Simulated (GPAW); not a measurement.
A run of GPAW 26.7.0:

Contents of run.py:

```python
from ase import Atoms
from ase.dft.bandgap import bandgap
from ase.io import write
from ase.units import GPa
from gpaw import GPAW, PW

atoms = Atoms(['Cu', 'Ni', 'Ti', 'Ti'],
              cell=[[2.873717, 0.0, 0.0],
                    [0.0, 4.2511, 0.0],
                    [0.0, 0.0, 4.522619]],
              scaled_positions=[[0.0, 0.5, 0.310098],
                                [0.0, 0.0, 0.689507],
                                [0.5, 0.5, 0.779342],
                                [0.5, 0.0, 0.221053]],
              pbc=True)
atoms.set_initial_magnetic_moments([0.6, 1.0, 1.0, 1.0])

calc = GPAW(mode=PW(600),
            xc='LDA',
            kpts={'size': (6, 4, 4), 'gamma': True},
            occupations={'name': 'fermi-dirac', 'width': 0.05},
            nbands=46,
            convergence={'density': 1e-05, 'energy': 1e-05},
            maxiter=150,
            txt='gpaw.txt')
atoms.calc = calc
energy = atoms.get_potential_energy()
forces = atoms.get_forces()
stress = atoms.get_stress()
calc.write('gs.gpw')
write('result.traj', atoms)
print(f'Energy: {energy:.6f} eV')
print('Forces (eV/A):')
print(forces.round(4))
print('Stress (GPa):', (stress / GPa).round(3))
print('Moments:', calc.get_magnetic_moments().round(3))
print('Fermi level:', round(calc.get_fermi_level(), 4), 'eV')
print(f'Gap: {bandgap(calc)[0]:.4f} eV, direct: {bandgap(calc, direct=True)[0]:.4f} eV')

path = atoms.cell.bandpath('GXSYGZURTZ,YT,UX,SR', npoints=100, eps=1e-4)
bs_calc = calc.fixed_density(kpts=path, symmetry='off', nbands=64,
                             convergence={'bands': 'CBM+6.0', 'eigenstates': 1e-6}, txt='bands.txt')
bs = bs_calc.band_structure()
bs.write('bs.json')
print(f'Gap on the path: {bandgap(bs_calc)[0]:.4f} eV')
```

Potentials or basis: the program's PAW data sets (release 1.2.1) made for this functional, pw.

The run is started by

```bash
$ OMP_NUM_THREADS=1 python run.py
```

Hardware: 1 thread of Arm Neoverse V2, with other jobs on the host.

Estimate the wall time of this run.

It took 7.2 min on 1 thread of Arm Neoverse V2, with other jobs on the host, peak memory 0.76 GiB. Counts: scf iterations 29, plane waves 1860, bands 46, k points 36.
